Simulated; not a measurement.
**Ge: hydrostatic pressure series**

Theory: DFT r2SCAN, scalar-relativistic, plane waves, PAW. Run with 500 eV cutoff, 12×12×12 k-mesh, Gaussian smearing of 0.02 eV, no spin polarisation.

Starting point, cell and atoms relaxed:

```
Ge
1.0
     0.00000    2.83743    2.83743
     2.83743    0.00000    2.83743
     2.83743    2.83743    0.00000
Ge
2
Cartesian
  2.8374 2.8374 2.8374
  4.2561 4.2561 4.2561
```

Cell and atoms are relaxed at each pressure within the symmetry of the start, at zero temperature, so transitions that lower the symmetry aren't seen. The k-mesh given is that at zero pressure and may differ at others. a, b and c are the lengths of the cell vectors above. Gaps are generalised Kohn–Sham gaps over the whole zone.

| P (GPa) | V (Å³/atom) | V/V0 | a (Å) | b (Å) | c (Å) |
| --- | --- | --- | --- | --- | --- |
| -1 | 23.16 | 1.014 | 4.031 | 4.031 | 4.031 |
| 0 | 22.84 | 1.000 | 4.013 | 4.013 | 4.013 |
| 1 | 22.55 | 0.987 | 3.995 | 3.995 | 3.995 |
| 4 | 21.73 | 0.951 | 3.947 | 3.947 | 3.947 |
| 12 | 20.15 | 0.882 | 3.849 | 3.849 | 3.849 |
| 25 | 18.45 | 0.808 | 3.737 | 3.737 | 3.737 |
| 50 | 16.44 | 0.719 | 3.596 | 3.596 | 3.596 |
| 90 | 14.52 | 0.636 | 3.451 | 3.451 | 3.451 |

Task: What bulk modulus and pressure derivative fit these points?

Result: A third-order Birch–Murnaghan fit gives B0 = 73 GPa and B0' = 4.3.

Task: What does pressure do to the gap?

Result: The gaps are 0.22 eV at -1 GPa, 0.36 eV at 0 GPa, 0.48 eV at 1 GPa, 0.61 eV at 4 GPa, 0.61 eV at 12 GPa, 0.44 eV at 25 GPa, 0.17 eV at 50 GPa, metal at 90 GPa. It closes between 50 and 90 GPa.

Cost: 15 of the runs behind this (inputs of 2 atoms) took 3.3 to 10 s of wall time each (median 6.1 s), on one thread of AMD EPYC 9R45 (Zen 5) or Intel Xeon Platinum 8488C (Sapphire Rapids). Of these: r2SCAN cell relaxation, 10 s. Launch command: `dft run input.yaml --threads 1 --pin off --max-ram 2560MiB --backend cpu --events-out ev --progress --plain --runs-dir out`. The hosts were shared, so the times are rough. The program was a development build.
